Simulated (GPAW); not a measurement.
The system is LiO.

```
O Li
1.0
     2.67161    0.00000    0.00000
     0.00000    2.67161    0.00000
     0.00000    0.00000    2.13188
O Li
1 1
Direct
  0.50000 0.50000 0.50000
  0.00000 0.00000 0.00000
```

The cell comes from a database or a generator and needn't be the stable form of this composition.

| Quantity | Value |
| --- | --- |
| Program | GPAW 26.7.0 |
| Task | single point |
| Functional | PBE |
| Potentials or basis | GPAW PAW data sets (gpaw-data 1.2.1) |
| Cutoff | 800 eV |
| Basis | pw |
| k mesh | 10 × 10 × 12 |
| Occupations | fermi-dirac, width 0.05 eV |
| Spin | no spin polarisation |

On this cell: pressure 0.0 GPa; largest force under 0.003 eV/Å; band gap on the k mesh none (metal or under the smearing width).

The same run follows on a disturbed copy (atoms moved at random, drawn with an rms of 0.05 Å):

```xyz
2
Lattice="2.6716 0.0000 0.0000 0.0000 2.6716 0.0000 0.0000 0.0000 2.1319" Properties=species:S:1:pos:R:3 pbc="T T T"
O     1.3427    1.3011    1.0536
Li    0.0386    0.0438   -0.0383
```

Problem. What changes?

Solution. The energy (extrapolated to zero smearing) moves by +3.4 meV/atom; pressure 0.4 GPa; largest force 0.158 eV/Å; band gap on the k mesh none (metal or under the smearing width).

Forces on the atoms (eV/Å):
```
O    0.061  0.143 -0.031
Li  -0.061 -0.142  0.031
```

Stress tensor (GPa, compression positive):
```
 2.54  0.35 -0.07
 0.35  2.33 -0.16
-0.07 -0.16 -3.66
```

Caveats: an odd number of electrons without spin polarisation forces a metal; a magnetic or distorted state may lie lower.

Of two timed runs behind this (PBE single point; inputs of 2 atoms), the shorter took 22 s of wall time and the longer 88 s, on one thread of Arm Neoverse V1. The hosts were shared, so the times are rough.
